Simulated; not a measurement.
TaS2:

```
CELL_PARAMETERS angstrom
3.33852 0.00000 0.00000
-1.66926 2.89124 0.00000
0.00000 0.00000 12.55107
ATOMIC_POSITIONS crystal
Ta 0.00000 0.00000 0.75000
Ta 0.00000 0.00000 0.25000
S 0.33333 0.66667 0.37347
S 0.66667 0.33333 0.87347
S 0.66667 0.33333 0.62653
S 0.33333 0.66667 0.12653
```

The cell is a database's computed one.

| Item | Value |
| --- | --- |
| Program | unnamed code |
| Task | relaxation of cell and atoms |
| Functional | rPW86-PBE |
| Potentials or basis | built-in PAW |
| Cutoff | 420 eV (not typed: the program's choice for these potentials) |
| k mesh | 9 × 9 × 3 |
| Occupations | fermi-dirac, width 0.05 eV |
| Spin | no spin polarisation |

At the start: volume 20.19 Å³/atom.

**Question.** Where does the relaxation end?

**Answer.** It ends after 9 steps and the volume is 22.41 Å³/atom (+11.0 %); space group P6_3/mmc (No. 194, to 0.05 Å).

Step by step:
```tsv
step	energy change (eV)	largest force (eV/Å)	volume (Å³)
1	0.0000	0.5917	121.15
2	-0.0315	0.1238	135.53
3	-0.1170	0.0325	130.98
4	-0.1192	0.0048	131.55
5	-0.1201	0.0059	132.97
6	-0.1201	0.0011	133.72
7	-0.1237	0.0004	133.72
8	-0.1237	0.0022	134.48
9	-0.1239	0.0021	134.48
```

Final structure:
```
Ta S
1.0
     3.39444    0.00000    0.00000
    -1.69722    2.93967    0.00000
     0.00000    0.00000   13.47665
Ta S
2 4
Direct
  0.00000 0.00000 0.75000
  0.00000 0.00000 0.25000
  0.33333 0.66667 0.36646
  0.66667 0.33333 0.86646
  0.66667 0.33333 0.63354
  0.33333 0.66667 0.13354
```

Caveat: the plane-wave basis is chosen anew once the cell has moved, so the energies of steps on either side of that aren't comparable; the PAW data sets come from PBE, with cores solved anew for the run's functional, which leaves a small shift of forces and pressure.

Run time: the rPW86-PBE cell relaxation behind this (6 atoms in its input) needed 21 s of wall time on 2 threads of Arm Neoverse V2, with a peak memory of 0.44 GiB. The command was `dft run input.yaml --threads 2 --pin off --max-ram 5120MiB --backend cpu --events-out ev --progress --plain --runs-dir out`. The host was shared, and the program was a development build.
